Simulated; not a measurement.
A plane-wave DFT run (scalar-relativistic PAW potentials unless the input names others): input and command.

```yaml
crystal:
  lattice:
    - [3.952908546, 0.0, 0.0]
    - [0.0, 4.1871299922, 0.0]
    - [0.0, 0.0, 34.3621154414]
  atoms:
    - { symbol: Sn, position: [0.75, 0.6098248169, 0.2182636285] }
    - { symbol: S, position: [0.25, 0.0263479191, 0.2272858434] }
    - { symbol: S, position: [0.75, 0.5263479191, 0.2937063076] }
    - { symbol: Sn, position: [0.25, 0.1098248169, 0.3027285225] }
    - { symbol: Sn, position: [0.75, 0.8901751831, 0.3779329115] }
    - { symbol: S, position: [0.25, 0.4736520809, 0.3869551264] }
    - { symbol: S, position: [0.75, 0.9736520809, 0.4533755906] }
    - { symbol: Sn, position: [0.25, 0.3901751831, 0.4623978055] }
    - { symbol: Sn, position: [0.75, 0.6098248169, 0.5376021945] }
    - { symbol: S, position: [0.25, 0.0263479191, 0.5466244094] }
    - { symbol: S, position: [0.75, 0.5263479191, 0.6130448736] }
    - { symbol: Sn, position: [0.25, 0.1098248169, 0.6220670885] }
    - { symbol: Sn, position: [0.75, 0.8901751831, 0.6972714775] }
    - { symbol: S, position: [0.25, 0.4736520809, 0.7062936924] }
    - { symbol: S, position: [0.75, 0.9736520809, 0.7727141566] }
    - { symbol: Sn, position: [0.25, 0.3901751831, 0.7817363715] }
basis:
  ecutwfc: 420
kpoints:
  mp_grid: { grid: [1, 1, 1] }
hamiltonian:
  xc: lda
scf:
  occupations: { method: gaussian, width: 0.05 }
  max_iter: 75
output:
  forces: true
  eigenvalues: true
  stress: true
efield:
  axis: 3
  dipole_correction: true
  ramp_width: 0.04
```

```bash
dft run input.yaml --threads 4 --pin off --max-ram 8192MiB --backend cpu --events-out ev --progress --plain --runs-dir out
```

Abridged log:
```
Pseudopotentials: kind: paw
Pseudopotential: Sn, paw, valence charge 14, recommended cutoff 420 eV (normal)
Pseudopotential: S, paw, valence charge 6, recommended cutoff 420 eV (normal)
Functional definition: SPW92
Crystal: 16 atoms, lattice volume = 568.739 Å³
Basis set: ecut = 420 eV, 11099 PW (Γ)
Bands: 96, of which v1, the nominal top of the filled ones, is band 80 counted from 1 (79 counted from 0)
Symmetry: 2 space group operations
k-points: 1
Initial density: superposition of atomic densities (neutral atoms: chi_scale 0, normalization atom), corrected by the library's trained network
Initial wavefunctions: pseudopotential atomic-orbital guess
Functional: x = slater, c = lda
SCF iter   1: F=—  HF=-53991.301461 eV  |F-HF|=—  |Δ(HF+E_count)|=         —  Δρ=1.79e-2  dr2=2.94e0  ethr=1.77e-3  p=0.000 e·Å  D=2.41e-13 V/Å  ΔV_dip= 0.00 eV  dr2_dipole=2.05e-7  V_vac-E_F(+/−)=4.44/4.44 eV  ⟨swp⟩=10.0  Hψ=470  notcnv=0
efield: sawtooth ramp at fractional position 0.9800 (placed from the atoms, in the widest stretch of the axis that holds none; the zero of the levels goes with the place), width 0.0400; the density the first Hamiltonian is built on has a dipole p = 0.000 e·Å; the dipole correction subtracts the counter field D = 2.41e-13 V/Å, which shifts the + side's vacuum level by  0.00 eV against the − side's; the planar-averaged density in the ramp window peaks in size at 2.4e-6 e/Å³
SCF iter   2: F=—  HF=-53990.522001 eV  |F-HF|=—  |Δ(HF+E_count)|=   7.79e-1  Δρ=6.87e-3  dr2=5.47e-1  ethr=1.77e-3  p= 0.000 e·Å  D=-8.56e-5 V/Å  ΔV_dip=0.00 eV  dr2_dipole=8.53e-7  V_vac-E_F(+/−)=4.41/4.41 eV  ⟨swp⟩=2.0  Hψ=142  notcnv=0  defer=11
SCF iter   3: F=—  HF=-53990.543051 eV  |F-HF|=—  |Δ(HF+E_count)|=   2.11e-2  Δρ=4.07e-3  dr2=9.21e-1  ethr=3.42e-4  p=0.000 e·Å  D=9.55e-5 V/Å  ΔV_dip= 0.00 eV  dr2_dipole=1.21e-6  V_vac-E_F(+/−)=3.85/3.86 eV  ⟨swp⟩=5.0  Hψ=234  notcnv=0  defer=9
SCF iter   4: F=—  HF=-53990.476322 eV  |F-HF|=—  |Δ(HF+E_count)|=   6.67e-2  Δρ=2.33e-3  dr2=1.02e-1  ethr=3.42e-4  p=0.000 e·Å  D=2.26e-6 V/Å  ΔV_dip= 0.00 eV  dr2_dipole=1.62e-9  V_vac-E_F(+/−)=4.28/4.28 eV  ⟨swp⟩=3.0  Hψ=224  notcnv=0  defer=9
SCF iter   5: F=—  HF=-53990.470946 eV  |F-HF|=—  |Δ(HF+E_count)|=   5.38e-3  Δρ=7.08e-4  dr2=5.62e-3  ethr=6.37e-5  p= 0.000 e·Å  D=-7.46e-5 V/Å  ΔV_dip=0.00 eV  dr2_dipole=4.96e-7  V_vac-E_F(+/−)=4.18/4.18 eV  ⟨swp⟩=2.0  Hψ=98  notcnv=0  defer=9
SCF iter   6: F=—  HF=-53990.471371 eV  |F-HF|=—  |Δ(HF+E_count)|=   4.25e-4  Δρ=1.86e-4  dr2=8.27e-4  ethr=3.51e-6  p=0.000 e·Å  D=9.65e-5 V/Å  ΔV_dip= 0.00 eV  dr2_dipole=4.17e-7  V_vac-E_F(+/−)=4.15/4.15 eV  ⟨swp⟩=2.0  Hψ=107  notcnv=0  defer=9
SCF iter   7: F=—  HF=-53990.471335 eV  |F-HF|=—  |Δ(HF+E_count)|=   3.63e-5  Δρ=9.19e-5  dr2=8.75e-5  ethr=5.17e-7  p=0.000 e·Å  D=4.89e-6 V/Å  ΔV_dip= 0.00 eV  dr2_dipole=6.91e-7  V_vac-E_F(+/−)=4.16/4.16 eV  ⟨swp⟩=2.0  Hψ=110  notcnv=0  defer=9
SCF iter   8: F=—  HF=-53990.471130 eV  |F-HF|=—  |Δ(HF+E_count)|=   2.05e-4  Δρ=3.68e-5  dr2=6.31e-5  ethr=5.47e-8  p=-0.001 e·Å  D=-2.06e-4 V/Å  ΔV_dip=0.01 eV  dr2_dipole=2.72e-5  V_vac-E_F(+/−)=4.17/4.16 eV  ⟨swp⟩=2.0  Hψ=122  notcnv=0  defer=9
SCF iter   9: F=—  HF=-53990.471127 eV  |F-HF|=—  |Δ(HF+E_count)|=   2.45e-6  Δρ=2.11e-5  dr2=2.13e-5  ethr=3.94e-8  p=0.001 e·Å  D=2.35e-4 V/Å  ΔV_dip=-0.01 eV  dr2_dipole=2.43e-5  V_vac-E_F(+/−)=4.16/4.17 eV  ⟨swp⟩=2.0  Hψ=99  notcnv=0  defer=9
SCF iter  10: F=—  HF=-53990.471125 eV  |F-HF|=—  |Δ(HF+E_count)|=   2.16e-6  Δρ=1.17e-5  dr2=3.55e-6  ethr=1.33e-8  p=0.000 e·Å  D=1.35e-5 V/Å  ΔV_dip= 0.00 eV  dr2_dipole=3.20e-7  V_vac-E_F(+/−)=4.16/4.16 eV  ⟨swp⟩=2.0  Hψ=95  notcnv=0  defer=9
SCF iter  11: F=—  HF=-53990.471125 eV  |F-HF|=—  |Δ(HF+E_count)|=   2.06e-7  Δρ=5.24e-6  dr2=2.07e-7  ethr=2.22e-9  p=0.000 e·Å  D=1.84e-5 V/Å  ΔV_dip= 0.00 eV  dr2_dipole=1.32e-7  V_vac-E_F(+/−)=4.16/4.16 eV  ⟨swp⟩=2.0  Hψ=100  notcnv=0  defer=9
SCF iter  12: F=-53990.471125 eV  HF=-53990.471125 eV  |F-HF|=1.65e-8  |Δ(HF+E_count)|=   1.91e-8  Δρ=1.88e-6  dr2=3.23e-8  ethr=6.25e-11  p=0.000 e·Å  D=2.39e-6 V/Å  ΔV_dip= 0.00 eV  dr2_dipole=2.26e-9  V_vac-E_F(+/−)=4.16/4.16 eV  ⟨swp⟩=18.0  Hψ=441  notcnv=0
SCF 1 converged in 12 iterations: F = -53990.471125 eV  dr2 = 3.23e-8
SCF converged after 12 iterations
Free energy (F): -53990.471125 eV
Harris-Foulkes:  -53990.471125 eV  (|F-HF|=1.65e-8)
Internal energy: -53990.471125 eV  (E = F + TS)
E sigma→0 (E₀):  -53990.471125 eV
Fermi energy:    4.398519 eV
Dipole field:    D = -0.000036 V/Å  (p = -0.000112 e·Å, saw-weighted, corrected)
Work function:   Φ+ = 4.1636 eV   Φ− = 4.1623 eV
Levels:          The Fermi level and band energies are counted from a zero that moves with the ramp; work functions are not
--- Forces (eV/Å), atoms counted from 1 ---
  atom   1  Sn     0.00000000    -1.50467404     1.01046910
  atom   2  S      0.00000000     1.54474860    -2.45985795
  atom   3  S      0.00000000     1.47452290     2.70789214
  atom   4  Sn     0.00000000    -1.00936411    -0.90695350
  atom   5  Sn     0.00000000     0.83018249     0.76933573
  atom   6  S      0.00000000    -1.33341918    -2.85445345
  atom   7  S      0.00000000    -1.42086775     2.83290839
  atom   8  Sn     0.00000000     0.89032702    -0.88536282
  atom   9  Sn     0.00000000    -0.89031828     0.88531620
  atom  10  S      0.00000000     1.42086896    -2.83286312
  atom  11  S      0.00000000     1.33341534     2.85449119
  atom  12  Sn     0.00000000    -0.83018922    -0.76937508
  atom  13  Sn     0.00000000     1.00936259     0.90693139
  atom  14  S      0.00000000    -1.47452582    -2.70788321
  atom  15  S      0.00000000    -1.54474397     2.45987468
  atom  16  Sn     0.00000000     1.50467423    -1.01047305
--- Stress (GPa, compression-positive) ---
        7.085790       0.000000       0.000000
        0.000000       8.424751      -0.392244
        0.000000      -0.392244       2.639628
  P = ⅓ Tr σ = 6.0501 GPa (60.501 kbar)
```

**Question.** What should be changed?

**Answer.** The fault is one k-point for a small cell (kpoints.mp_grid.grid: [7, 7, 1] → [1, 1, 1], the first being the value of the sound run). Setting it back cures it. The run converged all the same, with an energy at zero smearing 576 meV/atom above the reference's, pressure 6.05 GPa (averaged over a cell that holds vacuum), largest force 3.169 eV/Å, gap on the mesh 0.87 eV, so convergence alone doesn't show that an input is right. A reference run from the same start on usual settings converged with pressure -0.18 GPa (averaged over a cell that holds vacuum), largest force 0.226 eV/Å, gap on the mesh 0.72 eV.

It took 1.1 s on 4 threads of Intel(R) Xeon(R) 6975P-C (Granite Rapids), with other jobs on the host, peak memory 0.53 GiB.